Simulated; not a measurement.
## MgCd: eigenvalues along the path

```
CELL_PARAMETERS angstrom
4.96033 0.00000 0.00000
0.00000 3.23283 0.00000
0.00000 0.00000 5.21396
ATOMIC_POSITIONS crystal
Mg 0.25000 0.50000 0.31317
Mg 0.75000 0.50000 0.68683
Cd 0.25000 0.00000 0.81746
Cd 0.75000 0.00000 0.18254
```

Atoms are numbered in the order listed.

The cell is the one relaxed in the Materials Project (mp-11307), not relaxed further here; entries there can be hypothetical.

Theory: DFT, r2SCAN, all-electron LAPW, scalar-relativistic.

Sampling and basis: a Γ-centred 8×13×8 k mesh, Fermi–Dirac smearing of 0.05 eV, basis error target 1 meV/atom, no spin polarisation.

Path points, in fractions of the reciprocal vectors: Γ (0.000, 0.000, 0.000), X (0.500, 0.000, 0.000), S (0.500, 0.500, 0.000), Y (0.000, 0.500, 0.000), Z (0.000, 0.000, 0.500), U (0.500, 0.000, 0.500), R (0.500, 0.500, 0.500), T (0.000, 0.500, 0.500). Levels in eV from the Fermi level; bands 17 to 34, counted from the lowest band of the run. The gap is zero.

```
# k(1/Å) point b17 b18 b19 b20 b21 b22 b23 b24 b25 b26 b27 b28 b29 b30 b31 b32 b33 b34
0.000 Γ -9.86 -9.82 -9.76 -9.64 -9.32 -9.27 -9.25 -9.16 -9.11 -9.05 -8.83 -2.73 -2.62 -2.30 -0.22 3.42 3.81 5.01
0.079 - -9.86 -9.83 -9.75 -9.64 -9.32 -9.28 -9.26 -9.16 -9.11 -9.05 -8.80 -3.05 -2.59 -2.17 0.03 3.19 3.46 5.40
0.158 - -9.85 -9.84 -9.72 -9.64 -9.32 -9.29 -9.28 -9.15 -9.11 -9.06 -8.72 -3.63 -2.51 -2.03 0.65 2.70 2.86 6.13
0.238 - -9.84 -9.84 -9.69 -9.61 -9.34 -9.32 -9.28 -9.15 -9.11 -9.07 -8.58 -4.27 -2.37 -1.89 1.41 2.14 2.29 6.37
0.317 - -9.83 -9.83 -9.69 -9.56 -9.39 -9.31 -9.28 -9.15 -9.11 -9.09 -8.39 -4.90 -2.18 -1.75 1.54 1.60 2.49 6.58
0.396 - -9.81 -9.81 -9.69 -9.49 -9.45 -9.31 -9.29 -9.14 -9.13 -9.12 -8.14 -5.50 -1.95 -1.58 1.06 1.11 3.42 6.84
0.475 - -9.80 -9.78 -9.69 -9.52 -9.42 -9.31 -9.29 -9.17 -9.14 -9.12 -7.83 -6.06 -1.70 -1.41 0.61 0.68 4.43 7.16
0.554 - -9.78 -9.77 -9.68 -9.58 -9.36 -9.31 -9.30 -9.23 -9.14 -9.13 -7.46 -6.58 -1.45 -1.28 0.29 0.35 5.47 7.43
0.633 X -9.77 -9.77 -9.63 -9.63 -9.30 -9.30 -9.29 -9.29 -9.13 -9.13 -7.05 -7.05 -1.29 -1.29 0.19 0.19 6.50 6.50
0.755 - -9.75 -9.75 -9.63 -9.63 -9.33 -9.33 -9.28 -9.28 -9.15 -9.15 -6.98 -6.98 -1.21 -1.21 0.25 0.25 6.40 6.40
0.876 - -9.70 -9.70 -9.59 -9.59 -9.39 -9.39 -9.26 -9.26 -9.19 -9.19 -6.79 -6.79 -1.00 -1.00 0.40 0.40 5.27 5.27
0.998 - -9.66 -9.66 -9.52 -9.52 -9.47 -9.47 -9.25 -9.25 -9.24 -9.24 -6.46 -6.46 -0.65 -0.65 0.66 0.66 3.80 3.80
1.119 - -9.63 -9.63 -9.56 -9.56 -9.43 -9.43 -9.32 -9.32 -9.19 -9.19 -6.01 -6.01 -0.21 -0.21 0.98 0.98 2.43 2.43
1.241 - -9.65 -9.65 -9.61 -9.61 -9.39 -9.39 -9.36 -9.36 -9.13 -9.13 -5.43 -5.43 0.14 0.14 0.97 0.97 1.77 1.77
1.362 - -9.72 -9.72 -9.59 -9.59 -9.45 -9.45 -9.32 -9.32 -9.05 -9.05 -4.72 -4.72 -0.62 -0.62 1.21 1.21 2.24 2.24
1.484 - -9.76 -9.76 -9.57 -9.57 -9.48 -9.48 -9.31 -9.31 -9.00 -9.00 -3.91 -3.91 -1.71 -1.71 1.81 1.81 2.92 2.92
1.605 S -9.78 -9.78 -9.57 -9.57 -9.50 -9.50 -9.30 -9.30 -8.98 -8.98 -3.26 -3.26 -2.47 -2.47 2.15 2.15 3.71 3.71
1.684 - -9.79 -9.77 -9.61 -9.52 -9.50 -9.49 -9.34 -9.27 -9.00 -8.95 -3.62 -2.88 -2.85 -2.02 2.02 2.13 3.48 3.72
1.763 - -9.80 -9.76 -9.65 -9.50 -9.49 -9.47 -9.39 -9.26 -9.01 -8.92 -3.92 -3.25 -2.37 -1.53 1.79 2.01 3.25 3.45
1.843 - -9.80 -9.75 -9.68 -9.50 -9.48 -9.44 -9.43 -9.25 -9.02 -8.90 -4.16 -3.58 -1.84 -1.03 1.54 1.86 3.04 3.19
1.922 - -9.80 -9.74 -9.70 -9.50 -9.50 -9.46 -9.41 -9.25 -9.02 -8.88 -4.35 -3.86 -1.24 -0.52 1.31 1.71 2.87 2.98
2.001 - -9.80 -9.74 -9.71 -9.55 -9.50 -9.44 -9.40 -9.23 -9.01 -8.86 -4.50 -4.08 -0.60 -0.02 1.11 1.59 2.74 2.86
2.080 - -9.80 -9.74 -9.71 -9.60 -9.51 -9.43 -9.41 -9.21 -9.01 -8.85 -4.60 -4.24 0.08 0.42 0.97 1.51 2.64 2.84
2.159 - -9.80 -9.74 -9.70 -9.64 -9.51 -9.42 -9.42 -9.19 -9.01 -8.84 -4.66 -4.33 0.73 0.74 0.89 1.45 2.59 2.93
2.238 Y -9.80 -9.74 -9.68 -9.67 -9.51 -9.42 -9.41 -9.18 -9.01 -8.84 -4.68 -4.37 0.85 0.86 1.12 1.40 2.57 2.63
2.360 - -9.78 -9.72 -9.68 -9.68 -9.49 -9.44 -9.40 -9.19 -9.01 -8.87 -5.53 -3.40 0.16 0.46 0.77 1.82 2.72 3.07
2.481 - -9.74 -9.70 -9.68 -9.68 -9.48 -9.46 -9.37 -9.19 -9.02 -8.96 -6.40 -2.19 -0.63 -0.23 0.11 1.47 3.75 4.06
2.603 - -9.72 -9.71 -9.65 -9.61 -9.54 -9.40 -9.33 -9.20 -9.09 -9.02 -7.15 -1.29 -0.98 -0.80 -0.56 0.98 4.97 5.07
2.724 - -9.75 -9.72 -9.62 -9.57 -9.52 -9.34 -9.27 -9.24 -9.21 -9.03 -7.77 -1.83 -1.49 -1.15 0.53 0.55 4.49 4.78
2.846 - -9.78 -9.74 -9.71 -9.48 -9.43 -9.40 -9.26 -9.23 -9.21 -9.04 -8.24 -2.23 -1.97 -1.63 0.22 2.00 4.03 4.38
2.967 - -9.80 -9.78 -9.75 -9.53 -9.39 -9.35 -9.24 -9.21 -9.16 -9.04 -8.57 -2.51 -2.33 -2.00 -0.03 3.50 3.69 4.06
3.089 - -9.84 -9.82 -9.76 -9.61 -9.34 -9.30 -9.24 -9.17 -9.12 -9.05 -8.76 -2.67 -2.55 -2.23 -0.17 3.49 3.87 4.89
3.210 Γ -9.86 -9.82 -9.76 -9.64 -9.32 -9.27 -9.25 -9.16 -9.11 -9.05 -8.83 -2.73 -2.62 -2.30 -0.22 3.42 3.81 5.01
3.286 - -9.86 -9.82 -9.76 -9.64 -9.32 -9.27 -9.25 -9.16 -9.11 -9.06 -8.80 -3.33 -2.27 -2.04 -0.14 3.16 3.59 5.30
3.361 - -9.86 -9.81 -9.75 -9.65 -9.32 -9.27 -9.26 -9.16 -9.11 -9.07 -8.73 -3.98 -2.18 -1.51 0.13 2.65 3.15 5.90
3.436 - -9.85 -9.79 -9.74 -9.65 -9.31 -9.27 -9.27 -9.16 -9.11 -9.10 -8.60 -4.61 -2.04 -1.12 0.59 2.08 2.69 6.34
3.512 - -9.85 -9.77 -9.72 -9.65 -9.31 -9.29 -9.27 -9.17 -9.13 -9.11 -8.43 -5.20 -1.84 -0.83 1.09 1.52 2.40 6.52
3.587 - -9.84 -9.75 -9.70 -9.65 -9.31 -9.30 -9.26 -9.17 -9.16 -9.12 -8.21 -5.75 -1.59 -0.58 0.99 1.19 2.65 6.74
3.662 - -9.84 -9.73 -9.68 -9.66 -9.32 -9.31 -9.26 -9.19 -9.18 -9.12 -7.94 -6.26 -1.30 -0.33 0.49 0.92 3.38 7.01
3.737 - -9.84 -9.71 -9.66 -9.66 -9.33 -9.31 -9.25 -9.21 -9.18 -9.12 -7.64 -6.70 -0.99 -0.06 0.06 0.58 4.21 6.54
3.813 Z -9.83 -9.71 -9.66 -9.66 -9.33 -9.31 -9.25 -9.22 -9.18 -9.12 -7.44 -6.94 -0.80 -0.17 0.17 0.32 4.75 5.98
3.892 - -9.83 -9.71 -9.68 -9.63 -9.34 -9.31 -9.26 -9.22 -9.18 -9.12 -7.42 -6.91 -1.25 -0.79 0.81 0.84 4.78 5.99
3.971 - -9.83 -9.72 -9.69 -9.60 -9.36 -9.31 -9.26 -9.22 -9.17 -9.12 -7.34 -6.82 -1.97 -1.53 1.66 1.68 4.88 6.04
4.050 - -9.82 -9.73 -9.68 -9.56 -9.39 -9.32 -9.27 -9.23 -9.16 -9.11 -7.20 -6.67 -2.69 -2.22 2.55 2.58 5.04 6.11
4.129 - -9.82 -9.75 -9.66 -9.53 -9.42 -9.32 -9.28 -9.24 -9.15 -9.11 -7.01 -6.47 -3.37 -2.88 3.44 3.55 5.26 6.22
4.209 - -9.81 -9.76 -9.65 -9.48 -9.46 -9.33 -9.30 -9.26 -9.14 -9.10 -6.76 -6.21 -4.00 -3.49 4.32 4.52 5.57 6.35
4.288 - -9.80 -9.77 -9.63 -9.50 -9.44 -9.33 -9.31 -9.28 -9.13 -9.10 -6.45 -5.91 -4.57 -4.05 5.12 5.44 5.99 6.48
4.367 - -9.80 -9.78 -9.60 -9.54 -9.40 -9.33 -9.32 -9.32 -9.12 -9.11 -6.10 -5.61 -5.03 -4.56 5.71 6.09 6.58 6.66
4.446 U -9.79 -9.79 -9.57 -9.57 -9.36 -9.36 -9.32 -9.32 -9.11 -9.11 -5.72 -5.72 -4.98 -4.98 6.08 6.08 6.95 6.95
4.568 - -9.77 -9.77 -9.56 -9.56 -9.35 -9.35 -9.35 -9.35 -9.12 -9.12 -5.66 -5.66 -4.91 -4.91 6.15 6.15 6.86 6.86
4.689 - -9.73 -9.73 -9.52 -9.52 -9.42 -9.42 -9.33 -9.33 -9.16 -9.16 -5.50 -5.50 -4.69 -4.69 6.23 6.23 6.36 6.36
4.811 - -9.68 -9.68 -9.51 -9.51 -9.46 -9.46 -9.29 -9.29 -9.21 -9.21 -5.22 -5.22 -4.34 -4.34 4.88 4.88 5.37 5.37
4.932 - -9.65 -9.65 -9.62 -9.62 -9.40 -9.40 -9.28 -9.28 -9.20 -9.20 -4.81 -4.81 -3.88 -3.88 3.38 3.38 4.17 4.17
5.053 - -9.72 -9.72 -9.61 -9.61 -9.37 -9.37 -9.33 -9.33 -9.09 -9.09 -4.27 -4.27 -3.33 -3.33 1.94 1.94 3.01 3.01
5.175 - -9.80 -9.80 -9.59 -9.59 -9.38 -9.38 -9.35 -9.35 -8.99 -8.99 -3.59 -3.59 -2.72 -2.72 0.60 0.60 1.97 1.97
5.296 - -9.85 -9.85 -9.58 -9.58 -9.41 -9.41 -9.34 -9.34 -8.92 -8.92 -2.78 -2.78 -2.16 -2.16 -0.62 -0.62 1.13 1.13
5.418 R -9.87 -9.87 -9.58 -9.58 -9.42 -9.42 -9.33 -9.33 -8.90 -8.90 -2.09 -2.09 -1.85 -1.85 -1.48 -1.48 0.78 0.78
5.497 - -9.87 -9.85 -9.60 -9.55 -9.44 -9.41 -9.37 -9.30 -8.92 -8.88 -2.43 -2.02 -1.98 -1.81 -1.51 -1.07 0.85 0.87
5.576 - -9.87 -9.83 -9.61 -9.52 -9.46 -9.41 -9.41 -9.26 -8.94 -8.88 -2.74 -2.31 -2.16 -1.85 -1.06 -0.58 1.10 1.11
5.655 - -9.86 -9.80 -9.62 -9.49 -9.49 -9.45 -9.41 -9.23 -8.98 -8.88 -2.99 -2.58 -2.35 -1.94 -0.52 -0.02 1.46 1.47
5.735 - -9.85 -9.77 -9.63 -9.52 -9.49 -9.45 -9.42 -9.21 -9.01 -8.89 -3.20 -2.81 -2.54 -2.05 0.10 0.58 1.88 1.95
5.814 - -9.82 -9.74 -9.63 -9.56 -9.52 -9.43 -9.42 -9.18 -9.05 -8.90 -3.35 -2.99 -2.70 -2.15 0.76 1.24 2.35 2.50
5.893 - -9.80 -9.71 -9.62 -9.59 -9.55 -9.44 -9.39 -9.17 -9.09 -8.91 -3.46 -3.12 -2.83 -2.22 1.47 1.95 2.85 3.10
5.972 - -9.77 -9.69 -9.63 -9.61 -9.57 -9.45 -9.37 -9.15 -9.11 -8.91 -3.53 -3.19 -2.90 -2.27 2.17 2.71 3.29 3.71
6.051 T -9.76 -9.69 -9.64 -9.60 -9.59 -9.45 -9.37 -9.14 -9.14 -8.92 -3.55 -3.22 -2.93 -2.29 2.59 3.44 3.51 3.60
```

Timing: the run behind this (4 atoms in its input) took 2.6 min (wall time) on one thread (processor not recorded). Launch command: `dft run input.yaml --threads 1 --pin off --max-ram 3072MiB --backend cpu --events-out ev --progress --plain --runs-dir out`. The program was a development build.
